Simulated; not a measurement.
**MnB₂: do energies and stresses tell the same story?**

The calculation used DFT PBE, scalar-relativistic, plane waves, PAW.

Settings: cutoff 420 eV, Γ-centred mesh 18×18×14 on the computed 3-atom cell, Gaussian smearing of 0.10 eV; collinear spin from starting moments 1.89 0 0 μB.

Relaxed cell: P6/mmm, a = 2.983 Å, b = 2.983 Å, c = 2.932 Å, α = 90.00°, β = 90.00°, γ = 120.00°, 3 atoms in the primitive cell. Whether it is the stable form of this composition wasn't checked.

Energies at zero smearing and pressures from the stress tensor, at volumes with shape and atoms relaxed:
| V (Å³/atom) | E − E(first) (meV/atom) | P (GPa) |
| --- | --- | --- |
| 6.630 | 0.00 | 43.18 |
| 6.856 | -51.22 | 29.81 |
| 7.082 | -85.03 | 18.31 |
| 7.308 | -103.71 | 8.41 |
| 7.534 | -109.39 | 0.00 |
| 7.760 | -104.15 | -7.05 |
| 7.986 | -89.92 | -12.96 |
| 8.287 | -59.11 | -19.37 |

Question: Check P = −dE/dV between neighbouring volumes, and get the bulk modulus from the pressures alone.

Answer: With 1 eV/Å³ = 160.2 GPa:
```csv
middle V (Å³/atom),−ΔE/ΔV (GPa),mean P (GPa)
6.743,36.309,36.492
6.969,23.969,24.056
7.195,13.245,13.359
7.421,4.025,4.206
7.647,-3.712,-3.524
7.873,-10.092,-10.005
8.136,-16.381,-16.167
```

The two differ by 0.21 GPa at most. The mean of two end pressures misses the average over a step by about ΔV² P″/12, up to 0.15 GPa here; with that taken off 0.09 GPa remains. The stress is the derivative of the free energy, not of the energy at zero smearing, and with free energies 0.03 GPa remains. The largest site moment goes from 1.47 to 1.98 μB along the series, which bends P(V). Around V = 7.534 Å³/atom, the two neighbours give B = −V ΔP/ΔV = 7.534 × 15.46 / 0.452 = 257.7 GPa, against B0 = 255.2 GPa from the Birch–Murnaghan fit of the energies.

Only parallel moments were tried here.

Only this magnetic start was tried.

Time and hardware: 9 of the runs behind this (inputs of 3 atoms) took 29 to 60 s of wall time each (median 47 s), on one thread of Arm Neoverse V2 or Intel Xeon 6975P-C (Granite Rapids). Among them: PBE cell relaxation, 34 s; PBE fixed-volume relaxation (7 runs), 47 to 60 s each. Launch command: `dft run input.yaml --threads 1 --pin off --max-ram 2560MiB --backend cpu --events-out ev --progress --plain --runs-dir out`. This isn't a like-for-like benchmark. The hosts were shared, and the program was a development build.
